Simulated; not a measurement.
## MoS2: the effect of functional

Crystal: MoS2.

```
Mo S
1.0
     1.59046    0.91825    6.19073
    -1.59046    0.91825    6.19073
     0.00000   -1.83651    6.19073
Mo S
1 2
Direct
  0.00000 0.00000 0.00000
  0.41700 0.41700 0.41700
  0.25000 0.25000 0.25000
```

Measurements of this composition are mostly on another form, of space group No. 194.

The cell isn't the ideal one: volume scaled by 1.02.

Alike in all runs:

| Quantity | Value |
| --- | --- |
| Program | unnamed code |
| Task | single point |
| Potentials or basis | all-electron LAPW, scalar-relativistic |
| Cutoff | 242 eV (chosen from the basis error) |
| Basis error allowed | 0.002 eV/atom |
| k mesh | 10 × 10 × 10 |
| Occupations | fermi-dirac, width 0.05 eV |
| Spin | no spin polarisation |

| functional | gap on the mesh (eV) | pressure (GPa) | largest force (eV/Å) |
| --- | --- | --- | --- |
| LDA | ? | ? | ? |
| PBEsol | 0.93 | -2.6 | 0.15 |
| r2SCAN | 1.08 | 1.0 | 0.08 |

Problem. What does the run with functional LDA give?

Solution. gap on the mesh 0.90 eV; pressure -5.3 GPa; largest force 0.32 eV/Å.

A k mesh can miss the band edges.

Wall times with 3 atoms in the input: PBEsol single point, 45 s; LDA single point, 46 s; r2SCAN single point, 50 s. They ran on 2 threads of Arm Neoverse V1. This isn't a like-for-like benchmark. The hosts were shared, and the program was a development build.
